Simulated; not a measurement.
Geometry optimisation: input, command and trajectory.

```yaml
crystal:
  lattice:
    - [3.4559983565, 0.0, 0.0]
    - [-1.7279991783, 2.9929823722, 0.0]
    - [0.0, 0.0, 6.02]
  atoms:
    - { symbol: Li, position: [0.0, 0.0, 0.5] }
    - { symbol: Cr, position: [0.0, 0.0, 0.0], spin: 2.95 }
    - { symbol: S, position: [0.3333333333, 0.6666666667, 0.2247] }
    - { symbol: S, position: [0.6666666667, 0.3333333333, 0.7753] }
basis:
  ecutwfc: 420
kpoints:
  mp_grid: { grid: [9, 9, 6] }
hamiltonian:
  xc: pbe
scf:
  occupations: { method: gaussian, width: 0.02 }
output:
  forces: true
  stress: true
  eigenvalues: true
  populations: true
magnetization:
  spin_polarized: true
relax:
  adjacent_minimum: "off"
  f_tol: 0.005
  max_steps: 80
  cell: { stress_tol: 0.05 }
```

```bash
dft run input.yaml --threads 1 --pin off --max-ram 2560MiB --backend cpu --events-out ev --progress --plain --runs-dir out
```

Level of theory: DFT PBE, scalar-relativistic, plane waves, PAW.

Of 5 frames 4 are shown, positions in Å and forces in eV/Å; the SCF threshold varies from step to step. Steps run on the plane waves of an earlier cell, with a Pulay correction in the pressure. The basis is chosen afresh for the last frame, the zero of the energies, and at times for earlier ones too; energy and pressure step there, also at an unchanged geometry.

```xyz
4
Lattice="3.4560 0.0000 0.0000 -1.7280 2.9930 0.0000 0.0000 0.0000 6.0200" Properties=species:S:1:pos:R:3:forces:R:3 pbc="T T T" step=1 free_energy_over_end_meV_per_atom=3.49 pressure_GPa=1.31
Li    0.0000    0.0000    3.0100    0.0000    0.0000    0.0000
Cr    0.0000    0.0000    0.0000    0.0000    0.0000    0.0000
S     0.0000    1.9953    1.3527    0.0000    0.0000   -0.1055
S     1.7280    0.9977    4.6673    0.0000    0.0000    0.1055
4
Lattice="3.5183 0.0000 0.0000 -1.7592 3.0470 0.0000 0.0000 0.0000 5.9322" Properties=species:S:1:pos:R:3:forces:R:3 pbc="T T T" step=2 free_energy_over_end_meV_per_atom=0.71 pressure_GPa=0.06
Li    0.0000    0.0000    2.9661    0.0000    0.0000    0.0000
Cr    0.0000    0.0000    0.0000    0.0000    0.0000    0.0000
S     0.0000    2.0313    1.3094    0.0000    0.0000    0.0910
S     1.7592    1.0157    4.6228    0.0000    0.0000   -0.0910
4
Lattice="3.5031 0.0000 0.0000 -1.7516 3.0338 0.0000 0.0000 0.0000 5.9736" Properties=species:S:1:pos:R:3:forces:R:3 pbc="T T T" step=3 free_energy_over_end_meV_per_atom=0.07 pressure_GPa=0.08
Li    0.0000    0.0000    2.9868    0.0000    0.0000    0.0000
Cr    0.0000    0.0000    0.0000    0.0000    0.0000    0.0000
S     0.0000    2.0225    1.3247    0.0000    0.0000    0.0113
S     1.7516    1.0113    4.6490    0.0000    0.0000   -0.0113
4
Lattice="3.5032 0.0000 0.0000 -1.7516 3.0338 0.0000 0.0000 0.0000 5.9769" Properties=species:S:1:pos:R:3:forces:R:3 pbc="T T T" step=5 free_energy_over_end_meV_per_atom=0.00 pressure_GPa=0.02
Li    0.0000    0.0000    2.9884    0.0000    0.0000    0.0000
Cr    0.0000    0.0000    0.0000    0.0000    0.0000    0.0000
S     0.0000    2.0226    1.3259    0.0000    0.0000    0.0010
S     1.7516    1.0113    4.6510    0.0000    0.0000   -0.0010
```

Time: 55 s on 1 thread of Arm Neoverse V1, with other jobs on the host, peak memory 0.43 GiB.

The cell holds one magnetic atom, so it can only be ferromagnetic; an antiferromagnetic order may lie lower.